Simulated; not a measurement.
# RuTe2 (Te2Ru-type): one cell under locks on the spin (series 2)

Task: run RuTe2 (Te2Ru-type) at one cell with the spin set up in several ways. Cell and atoms stay fixed.

Method: DFT LDA+U (U_eff = 7 eV on Ru d), plane waves, PAW.

2 further runs of the same task are left out: 2 that didn't finish.

**1. The system as given**

It takes space group Pnnm (No. 58, orthorhombic). Conventional cell: a = 5.292 Å, b = 6.404 Å, c = 4.012 Å, α = 90.00°, β = 90.00°, γ = 90.00°. Te (site symmetry m) has 3 Ru at 2.62 to 2.64 Å and 1 Te at 2.86 Å as nearest neighbours. Around Ru (site symmetry 2/m) lie 6 Te at 2.62 to 2.64 Å.

Structure file:

```
CELL_PARAMETERS angstrom
5.29150 0.00000 0.00000
0.00000 6.40430 0.00000
0.00000 0.00000 4.01180
ATOMIC_POSITIONS crystal
Te 0.21810 0.36760 0.00000
Te 0.78190 0.63240 0.00000
Te 0.71810 0.13240 0.50000
Te 0.28190 0.86760 0.50000
Ru 0.00000 0.00000 0.00000
Ru 0.50000 0.50000 0.50000
```

The runs: total moment locked, 4.00 μB per cell; no spin polarisation; ferromagnetic start, free, default search; ferrimagnetic site moments held at first, then free; total moment locked, 2.00 μB per cell; antiferromagnetic start, free.

An earlier series on this cell reached its lowest free state from «antiferromagnetic site moments held at first, then free», perhaps among other starts (it ended without moments).

**2. Total moment locked, 4.00 μB per cell**

Input file input.yaml:

```yaml
crystal:
  lattice:
    - [5.29150005, 0.0, 0.0]
    - [0.0, 6.40430006, 0.0]
    - [0.0, 0.0, 4.01180004]
  atoms:
    - { symbol: Te, position: [0.2181, 0.3676, 0.0] }
    - { symbol: Te, position: [0.7819, 0.6324, 0.0] }
    - { symbol: Te, position: [0.7181, 0.1324, 0.5] }
    - { symbol: Te, position: [0.2819, 0.8676, 0.5] }
    - { symbol: Ru, position: [0.0, 0.0, 0.0], spin: 2.0 }
    - { symbol: Ru, position: [0.5, 0.5, 0.5], spin: 2.0 }
basis:
  ecutwfc: 420
  ecutrho_ratio: 4
kpoints:
  mp_grid: { grid: [4, 3, 5] }
hamiltonian:
  xc: lda
  hubbard:
    sites: [{ site: 4, l: d, u_eff: 7.0 }, { site: 5, l: d, u_eff: 7.0 }]
scf:
  occupations: { method: gaussian, width: 0.05 }
  lower_state_search: "off"
  max_iter: 150
output:
  forces: true
  stress: true
  eigenvalues: true
  populations: true
  hubbard: { sites: [{ site: 4, l: d }, { site: 5, l: d }] }
magnetization:
  spin_polarized: true
  initial_magnetization: 4.0
  spin_locking: { lock_magnetization: hard }
```

The lock stays on to the end, so the result is a constrained state.

On the command line:

```
$ dft run input.yaml --threads 4 --pin off --max-ram 6144MiB --backend cpu --events-out ev --progress --plain --runs-dir out
```

Log, shortened:

```text
Warning: output.stress: scf.convergence.dr2_threshold = 1e-7 eV (the SCF's general default) is looser than the 6e-10 eV advised for a printed stress (1e-10 eV for each atom of the cell: 6). What an SCF threshold leaves in a stress goes as its square root, and in the free energy as the [...]
Warning: RAYON_NUM_THREADS=4 ignored (pool sized by the plan → 4); use --threads N
Te: projections on atomic orbitals take those of the free atom [Kr] 4d10 5s2 5p4, of charge +0.00 (hamiltonian.pseudopotentials.projection_atoms); the dataset's partial waves leave at most 7.8e-6 of an orbital's norm unspanned inside its sphere
Ru: projections on atomic orbitals take those of the free atom [Ar 3d10] 4s2 4p6 4d7 5s1, of charge +0.00 (hamiltonian.pseudopotentials.projection_atoms); the dataset's partial waves leave at most 8.1e-6 of an orbital's norm unspanned inside its sphere
[...]
Pseudopotentials: kind: paw
Pseudopotential: Te, paw, valence charge 16, recommended cutoff 420 eV (normal), Te.paw
Pseudopotential: Ru, paw, valence charge 16, recommended cutoff 420 eV (normal), Ru.paw
Functional definition: SPW92
[...]
Crystal: 6 atoms, lattice volume = 135.953 Å³
Basis set: ecut = 420 eV, 2665 PW (Γ)
Bands: 60, of which v1, the nominal top of the filled ones, is band 48 counted from 1 (47 counted from 0)
Symmetry: 8 space group operations
Space group: Pnnm (ITA 58), of the structure as read, at distance tolerance 5.1e-5 Å
Magnetic group: BNS 58.393 (UNI 491), of the structure as read, at distance tolerance 5.1e-5 Å
k-points: 18 of 60
[...]
Starting moments: Σ|m| = 4 μB on 2 of 6 sites
[...]
  atom   1  Te    -0.79511969    -0.17295408     0.00000000
  atom   2  Te     0.79511969     0.17295408    -0.00000000
  atom   3  Te    -0.79511969     0.17295408     0.00000000
  atom   4  Te     0.79511969    -0.17295408     0.00000000
  atom   5  Ru     0.00000000    -0.00000000     0.00000000
  atom   6  Ru     0.00000000     0.00000000    -0.00000000
[...]
--- Stress (GPa, compression-positive) ---
        9.531925      -0.000000      -0.000000
       -0.000000       9.079835      -0.000000
       -0.000000      -0.000000      11.795226
  P = ⅓ Tr σ = 10.1357 GPa (101.357 kbar)
--- Band table (eV; the first three rows and the last of 36) ---
[...]
Occupation matrices written to <dir>
--- Löwdin populations: 6 sites ---
  site symbol       q [e]    m [muB]
     0     Te     15.8736     0.0716
     1     Te     15.8736     0.0716
     2     Te     15.8736     0.0716
     3     Te     15.8736     0.0716
     4     Ru     16.0393     1.8212
     5     Ru     16.0393     1.8212
  spilling = 0.004447 (of n_electrons = 96.000000)
--- Occupation matrices: 2 shells (run DFT+U table (all-electron-ortho-atomic); ε = 4.69e-3) ---
  Ru4 d_4D: site group C2h (2/m)
  Ru4 d_4D up     Tr n = 4.6147  λ = 0.817 0.888 0.964 0.966 0.980  [xy 0.45 Ag(1.00) | xz 0.75 Bg(1.00) | 2× yz 0.38 Ag(0.50) | z2 0.69 Ag(1.00)]
  Ru4 d_4D dn     Tr n = 2.8157  λ = 0.053 0.423 0.469 0.935 0.935  [z2 0.71 Ag(1.00) | xy 0.48 Ag(1.00) | xz 0.78 Bg(1.00) | 2× yz 0.39 Ag(0.50)]
  Ru5 d_4D: site group C2h (2/m)
  Ru5 d_4D up     Tr n = 4.6147  λ = 0.817 0.888 0.964 0.966 0.980  [xy 0.45 Ag(1.00) | xz 0.75 Bg(1.00) | 2× yz 0.38 Ag(0.50) | z2 0.69 Ag(1.00)]
  Ru5 d_4D dn     Tr n = 2.8157  λ = 0.053 0.423 0.469 0.935 0.935  [z2 0.71 Ag(1.00) | xy 0.48 Ag(1.00) | xz 0.78 Bg(1.00) | 2× yz 0.39 Ag(0.50)]
  Tr n, λ and their labels are of the run-group-symmetrised matrices; stabiliser: 8 of 16 elements of G0×{1,Θ} (closed), max defect 2.1e-15 at τ = 1.0e-3
```

Wall time 15 s (4 threads of Intel Xeon at 2.70GHz, shared host); peak memory 0.71 GiB.

End state: no gap, pressure 10.1 GPa, moments in spheres Ru 1.62 μB, largest force component 0.80 eV/Å, 8 symmetry operations imposed.

How the shells are filled (orbitals counted by the eigenvalues of the occupation matrices):

| shell | channel | electrons | over 0.8 | 0.2 to 0.8 | under 0.2 |
| --- | --- | --- | --- | --- | --- |
| Ru 4d (atom 5) | up | 4.61 | 5 | 0 | 0 |
| Ru 4d (atom 5) | down | 2.82 | 2 | 2 | 1 |

**3. No spin polarisation**

input.yaml: that of step 2 with these lines changed.

```diff
@@ -10,4 +10,4 @@
     - { symbol: Te, position: [0.2819, 0.8676, 0.5] }
-    - { symbol: Ru, position: [0.0, 0.0, 0.0], spin: 2.0 }
-    - { symbol: Ru, position: [0.5, 0.5, 0.5], spin: 2.0 }
+    - { symbol: Ru, position: [0.0, 0.0, 0.0] }
+    - { symbol: Ru, position: [0.5, 0.5, 0.5] }
 basis:
@@ -31,5 +31 @@
   hubbard: { sites: [{ site: 4, l: d }, { site: 5, l: d }] }
-magnetization:
-  spin_polarized: true
-  initial_magnetization: 4.0
-  spin_locking: { lock_magnetization: hard }
```

On the command line:

```
$ dft run input.yaml --threads 4 --pin off --max-ram 6144MiB --backend cpu --events-out ev --progress --plain --runs-dir out
```

Log, shortened:

```text
Warning: RAYON_NUM_THREADS=4 ignored (pool sized by the plan → 4); use --threads N
Te: projections on atomic orbitals take those of the free atom [Kr] 4d10 5s2 5p4, of charge +0.00 (hamiltonian.pseudopotentials.projection_atoms); the dataset's partial waves leave at most 7.8e-6 of an orbital's norm unspanned inside its sphere
Ru: projections on atomic orbitals take those of the free atom [Ar 3d10] 4s2 4p6 4d7 5s1, of charge +0.00 (hamiltonian.pseudopotentials.projection_atoms); the dataset's partial waves leave at most 8.1e-6 of an orbital's norm unspanned inside its sphere
[...]
[... 4 set-up lines as earlier in the session ...]
[...]
Crystal: 6 atoms, lattice volume = 135.953 Å³
Basis set: ecut = 420 eV, 2665 PW (Γ)
[...]
       -0.000000      -2.183403      -0.000000
        0.000000      -0.000000      -0.695592
  P = ⅓ Tr σ = -1.9315 GPa (-19.315 kbar)
--- Band table (eV; the first three rows and the last of 18) ---
[...]
Occupation matrices written to <dir>
--- Löwdin populations: 6 sites ---
  site symbol       q [e]
     0     Te     15.7416
     1     Te     15.7416
     2     Te     15.7416
     3     Te     15.7416
     4     Ru     16.3135
     5     Ru     16.3135
  spilling = 0.004236 (of n_electrons = 96.000000)
--- Occupation matrices: 2 shells (run DFT+U table (all-electron-ortho-atomic); ε = 5.42e-3) ---
  Ru4 d_4D: site group C2h (2/m)
  Ru4 d_4D -      Tr n = 3.8559  λ = 0.480 0.540 0.935 0.935 0.965  [xz 0.78 Bg(1.00) | xy 0.51 Ag(1.00) | 2× yz 0.39 Ag(0.50) | z2 0.74 Ag(1.00)]
  Ru5 d_4D: site group C2h (2/m)
  Ru5 d_4D -      Tr n = 3.8559  λ = 0.480 0.540 0.935 0.935 0.965  [xz 0.78 Bg(1.00) | xy 0.51 Ag(1.00) | 2× yz 0.39 Ag(0.50) | z2 0.74 Ag(1.00)]
  Tr n, λ and their labels are of the run-group-symmetrised matrices; stabiliser: 16 of 16 elements of G0×{1,Θ} (closed), max defect 2.0e-15 at τ = 1.2e-3
```

Wall time 4.6 s (4 threads of Intel Xeon at 2.70GHz, shared host); peak memory 0.62 GiB.

End state: a gap on the mesh of 0.63 eV, pressure -1.9 GPa, no moment over 0.05 μB in any sphere, largest force component 0.34 eV/Å, 8 symmetry operations imposed.

How the shells are filled (orbitals counted by the eigenvalues of the occupation matrices):

| shell | channel | electrons | over 0.8 | 0.2 to 0.8 | under 0.2 |
| --- | --- | --- | --- | --- | --- |
| Ru 4d (atom 5) | each spin | 3.86 | 3 | 2 | 0 |

**4. Ferromagnetic start, free, default search**

input.yaml: that of step 3 with these lines changed.

```diff
@@ -10,4 +10,4 @@
     - { symbol: Te, position: [0.2819, 0.8676, 0.5] }
-    - { symbol: Ru, position: [0.0, 0.0, 0.0] }
-    - { symbol: Ru, position: [0.5, 0.5, 0.5] }
+    - { symbol: Ru, position: [0.0, 0.0, 0.0], spin: 4.0 }
+    - { symbol: Ru, position: [0.5, 0.5, 0.5], spin: 4.0 }
 basis:
@@ -23,4 +23,2 @@
   occupations: { method: gaussian, width: 0.05 }
-  lower_state_search: "off"
-  max_iter: 150
 output:
@@ -31 +29,3 @@
   hubbard: { sites: [{ site: 4, l: d }, { site: 5, l: d }] }
+magnetization:
+  spin_polarized: true
```

On the command line:

```
$ dft run input.yaml --threads 4 --pin off --max-ram 6144MiB --backend cpu --events-out ev --progress --plain --runs-dir out
```

Log, shortened:

```text
Warning: RAYON_NUM_THREADS=4 ignored (pool sized by the plan → 4); use --threads N
Te: projections on atomic orbitals take those of the free atom [Kr] 4d10 5s2 5p4, of charge +0.00 (hamiltonian.pseudopotentials.projection_atoms); the dataset's partial waves leave at most 7.8e-6 of an orbital's norm unspanned inside its sphere
Ru: projections on atomic orbitals take those of the free atom [Ar 3d10] 4s2 4p6 4d7 5s1, of charge +0.00 (hamiltonian.pseudopotentials.projection_atoms); the dataset's partial waves leave at most 8.1e-6 of an orbital's norm unspanned inside its sphere
[...]
[... 4 set-up lines as earlier in the session ...]
[...]
Crystal: 6 atoms, lattice volume = 135.953 Å³
Basis set: ecut = 420 eV, 2665 PW (Γ)
Bands: 63, of which v1, the nominal top of the filled ones, is band 48 counted from 1 (47 counted from 0)
[... 1 set-up line as earlier in the session ...]
[...]
WARN: the starting moments were not kept: the SCF closed with an absolute magnetisation of 4.4e-5 μB, where they sum to 8 μB in size (2 sites). That is at most 0.1 of that sum. Measured as dr2_m measures the in/out step, that magnetisation stands 2.2e-10 eV from none, at or under the [...]
Occupation matrices written to <dir>
--- Löwdin populations: 6 sites ---
  site symbol       q [e]    m [muB]
     0     Te     15.7416     0.0000
     1     Te     15.7416     0.0000
     2     Te     15.7416     0.0000
     3     Te     15.7416     0.0000
     4     Ru     16.3134    -0.0000
     5     Ru     16.3134    -0.0000
  spilling = 0.004236 (of n_electrons = 96.000000)
--- Occupation matrices: 2 shells (run DFT+U table (all-electron-ortho-atomic); ε = 6.87e-4) ---
  Ru4 d_4D: site group C2h (2/m)
  Ru4 d_4D up     Tr n = 3.8559  λ = 0.480 0.540 0.935 0.935 0.965  [xz 0.78 Bg(1.00) | xy 0.51 Ag(1.00) | 2× yz 0.39 Ag(0.50) | z2 0.74 Ag(1.00)]
  Ru4 d_4D dn     Tr n = 3.8559  λ = 0.480 0.540 0.935 0.935 0.965  [xz 0.78 Bg(1.00) | xy 0.51 Ag(1.00) | 2× yz 0.39 Ag(0.50) | z2 0.74 Ag(1.00)]
  Ru5 d_4D: site group C2h (2/m)
  Ru5 d_4D up     Tr n = 3.8559  λ = 0.480 0.540 0.935 0.935 0.965  [xz 0.78 Bg(1.00) | xy 0.51 Ag(1.00) | 2× yz 0.39 Ag(0.50) | z2 0.74 Ag(1.00)]
  Ru5 d_4D dn     Tr n = 3.8559  λ = 0.480 0.540 0.935 0.935 0.965  [xz 0.78 Bg(1.00) | xy 0.51 Ag(1.00) | 2× yz 0.39 Ag(0.50) | z2 0.74 Ag(1.00)]
  Tr n, λ and their labels are of the run-group-symmetrised matrices; stabiliser: 16 of 16 elements of G0×{1,Θ} (closed), max defect 1.5e-5 at τ = 1.5e-4
```

It took 91 s on 4 threads of Intel Xeon at 2.70GHz, shared host; peak memory 1.2 GiB.

It ends with a gap on the mesh of 0.63 eV, pressure -1.9 GPa, no moment over 0.05 μB in any sphere, largest force component 0.34 eV/Å, 8 symmetry operations imposed.

How the shells are filled (orbitals counted by the eigenvalues of the occupation matrices):

| shell | channel | electrons | over 0.8 | 0.2 to 0.8 | under 0.2 |
| --- | --- | --- | --- | --- | --- |
| Ru 4d (atom 5) | up | 3.86 | 3 | 2 | 0 |
| Ru 4d (atom 5) | down | 3.86 | 3 | 2 | 0 |

**5. Ferrimagnetic site moments held at first, then free**

input.yaml: that of step 4 with these lines changed.

```diff
@@ -11,3 +11,3 @@
     - { symbol: Ru, position: [0.0, 0.0, 0.0], spin: 4.0 }
-    - { symbol: Ru, position: [0.5, 0.5, 0.5], spin: 4.0 }
+    - { symbol: Ru, position: [0.5, 0.5, 0.5], spin: -1.6 }
 basis:
@@ -23,2 +23,4 @@
   occupations: { method: gaussian, width: 0.05 }
+  lower_state_search: "off"
+  max_iter: 150
 output:
@@ -31 +33,2 @@
   spin_polarized: true
+  spin_locking: { lock_spins: true, n_iters: 12 }
```

The lock is temporary (n_iters 12) and is released on the way.

On the command line:

```
$ dft run input.yaml --threads 4 --pin off --max-ram 6144MiB --backend cpu --events-out ev --progress --plain --runs-dir out
```

Log, shortened:

```text
Warning: output.stress: scf.convergence.dr2_threshold = 1e-7 eV (the SCF's general default) is looser than the 6e-10 eV advised for a printed stress (1e-10 eV for each atom of the cell: 6). What an SCF threshold leaves in a stress goes as its square root, and in the free energy as the [...]
Warning: RAYON_NUM_THREADS=4 ignored (pool sized by the plan → 4); use --threads N
Te: projections on atomic orbitals take those of the free atom [Kr] 4d10 5s2 5p4, of charge +0.00 (hamiltonian.pseudopotentials.projection_atoms); the dataset's partial waves leave at most 7.8e-6 of an orbital's norm unspanned inside its sphere
Ru: projections on atomic orbitals take those of the free atom [Ar 3d10] 4s2 4p6 4d7 5s1, of charge +0.00 (hamiltonian.pseudopotentials.projection_atoms); the dataset's partial waves leave at most 8.1e-6 of an orbital's norm unspanned inside its sphere
[...]
[... 4 set-up lines as earlier in the session ...]
[...]
Crystal: 6 atoms, lattice volume = 135.953 Å³
[...]
WARN: the starting moments were not kept: the SCF closed with an absolute magnetisation of 3.5e-5 μB, where they sum to 5.6 μB in size (2 sites). That is at most 0.1 of that sum. Measured as dr2_m measures the in/out step, that magnetisation stands 1.9e-10 eV from none, at or under the [...]
        0.000000      -0.000000      -0.695506
  P = ⅓ Tr σ = -1.9314 GPa (-19.314 kbar)
--- Band table (eV; the first three rows and the last of 42) ---
[...]
Occupation matrices written to <dir>
--- Löwdin populations: 6 sites ---
  site symbol       q [e]    m [muB]
     0     Te     15.7416     0.0000
     1     Te     15.7416     0.0000
     2     Te     15.7416    -0.0000
     3     Te     15.7416    -0.0000
     4     Ru     16.3134     0.0000
     5     Ru     16.3134    -0.0000
  spilling = 0.004236 (of n_electrons = 96.000000)
--- Occupation matrices: 2 shells (run DFT+U table (all-electron-ortho-atomic); ε = 4.15e-3) ---
  Ru4 d_4D: site group C2h (2/m)
  Ru4 d_4D up     Tr n = 3.8559  λ = 0.480 0.540 0.935 0.935 0.965  [xz 0.78 Bg(1.00) | xy 0.51 Ag(1.00) | 2× yz 0.39 Ag(0.50) | z2 0.74 Ag(1.00)]
  Ru4 d_4D dn     Tr n = 3.8559  λ = 0.480 0.540 0.935 0.935 0.965  [xz 0.78 Bg(1.00) | xy 0.51 Ag(1.00) | 2× yz 0.39 Ag(0.50) | z2 0.74 Ag(1.00)]
  Ru5 d_4D: site group C2h (2/m)
  Ru5 d_4D up     Tr n = 3.8559  λ = 0.480 0.540 0.935 0.935 0.965  [xz 0.78 Bg(1.00) | xy 0.51 Ag(1.00) | 2× yz 0.39 Ag(0.50) | z2 0.74 Ag(1.00)]
  Ru5 d_4D dn     Tr n = 3.8559  λ = 0.480 0.540 0.935 0.935 0.965  [xz 0.78 Bg(1.00) | xy 0.51 Ag(1.00) | 2× yz 0.39 Ag(0.50) | z2 0.74 Ag(1.00)]
  Tr n, λ and their labels are of the run-group-symmetrised matrices; stabiliser: 16 of 16 elements of G0×{1,Θ} (closed), max defect 1.3e-5 at τ = 8.8e-4
```

It took 83 s on 4 threads of Intel Xeon at 2.70GHz, shared host; peak memory 1.3 GiB.

It ends with a gap on the mesh of 0.63 eV, pressure -1.9 GPa, no moment over 0.05 μB in any sphere, largest force component 0.34 eV/Å, 4 symmetry operations imposed.

The shells' filling, with natural orbitals sorted by occupation:

| shell | channel | electrons | over 0.8 | 0.2 to 0.8 | under 0.2 |
| --- | --- | --- | --- | --- | --- |
| Ru 4d (atom 5) | up | 3.86 | 3 | 2 | 0 |
| Ru 4d (atom 5) | down | 3.86 | 3 | 2 | 0 |

**6. Total moment locked, 2.00 μB per cell**

input.yaml: that of step 5 with these lines changed.

```diff
@@ -10,4 +10,4 @@
     - { symbol: Te, position: [0.2819, 0.8676, 0.5] }
-    - { symbol: Ru, position: [0.0, 0.0, 0.0], spin: 4.0 }
-    - { symbol: Ru, position: [0.5, 0.5, 0.5], spin: -1.6 }
+    - { symbol: Ru, position: [0.0, 0.0, 0.0], spin: 1.0 }
+    - { symbol: Ru, position: [0.5, 0.5, 0.5], spin: 1.0 }
 basis:
@@ -33,2 +33,3 @@
   spin_polarized: true
-  spin_locking: { lock_spins: true, n_iters: 12 }
+  initial_magnetization: 2.0
+  spin_locking: { lock_magnetization: hard }
```

The lock stays on to the end, so the result is a constrained state.

On the command line:

```
$ dft run input.yaml --threads 4 --pin off --max-ram 6144MiB --backend cpu --events-out ev --progress --plain --runs-dir out
```

Log, shortened:

```text
Warning: output.stress: scf.convergence.dr2_threshold = 1e-7 eV (the SCF's general default) is looser than the 6e-10 eV advised for a printed stress (1e-10 eV for each atom of the cell: 6). What an SCF threshold leaves in a stress goes as its square root, and in the free energy as the [...]
Warning: RAYON_NUM_THREADS=4 ignored (pool sized by the plan → 4); use --threads N
Te: projections on atomic orbitals take those of the free atom [Kr] 4d10 5s2 5p4, of charge +0.00 (hamiltonian.pseudopotentials.projection_atoms); the dataset's partial waves leave at most 7.8e-6 of an orbital's norm unspanned inside its sphere
Ru: projections on atomic orbitals take those of the free atom [Ar 3d10] 4s2 4p6 4d7 5s1, of charge +0.00 (hamiltonian.pseudopotentials.projection_atoms); the dataset's partial waves leave at most 8.1e-6 of an orbital's norm unspanned inside its sphere
[...]
[... 2 set-up lines as earlier in the session ...]
[...]
  site symbol       q [e]    m [muB]
     0     Te     15.7014     0.1384
     1     Te     15.7014     0.1384
     2     Te     15.7014     0.1384
     3     Te     15.7014     0.1384
     4     Ru     16.3832     0.7027
     5     Ru     16.3832     0.7027
  spilling = 0.004459 (of n_electrons = 96.000000)
--- Occupation matrices: 2 shells (run DFT+U table (all-electron-ortho-atomic); ε = 1.80e-3) ---
  Ru4 d_4D: site group C2h (2/m)
  Ru4 d_4D up     Tr n = 4.2411  λ = 0.652 0.739 0.942 0.945 0.963  [xy 0.51 Ag(1.00) | xz 0.69 Bg(1.00) | yz 0.69 Bg(1.00) | x2-y2 0.69 Ag(1.00) | z2 0.75 Ag(1.00)]
  Ru4 d_4D dn     Tr n = 3.5453  λ = 0.370 0.447 0.895 0.907 0.927  [xz 0.79 Bg(1.00) | xy 0.46 Ag(1.00) | z2 0.58 Ag(1.00) | yz 0.79 Bg(1.00) | xy 0.50 Ag(1.00)]
  Ru5 d_4D: site group C2h (2/m)
  Ru5 d_4D up     Tr n = 4.2411  λ = 0.652 0.739 0.942 0.945 0.963  [xy 0.51 Ag(1.00) | xz 0.69 Bg(1.00) | yz 0.69 Bg(1.00) | x2-y2 0.69 Ag(1.00) | z2 0.75 Ag(1.00)]
  Ru5 d_4D dn     Tr n = 3.5453  λ = 0.370 0.447 0.895 0.907 0.927  [xz 0.79 Bg(1.00) | xy 0.46 Ag(1.00) | z2 0.58 Ag(1.00) | yz 0.79 Bg(1.00) | xy 0.50 Ag(1.00)]
  Tr n, λ and their labels are of the run-group-symmetrised matrices; stabiliser: 8 of 16 elements of G0×{1,Θ} (closed), max defect 2.1e-15 at τ = 3.8e-4
```

Wall time 12 s (4 threads of Intel Xeon at 2.70GHz, shared host); peak memory 0.71 GiB.

End state: no gap, pressure 0.7 GPa, moments in spheres Te 0.06; Ru 0.67 μB, largest force component 0.25 eV/Å, 8 symmetry operations imposed.

The shells' filling, with natural orbitals sorted by occupation:

| shell | channel | electrons | over 0.8 | 0.2 to 0.8 | under 0.2 |
| --- | --- | --- | --- | --- | --- |
| Ru 4d (atom 5) | up | 4.24 | 3 | 2 | 0 |
| Ru 4d (atom 5) | down | 3.55 | 3 | 2 | 0 |

(Continued in part 2 of 2.)
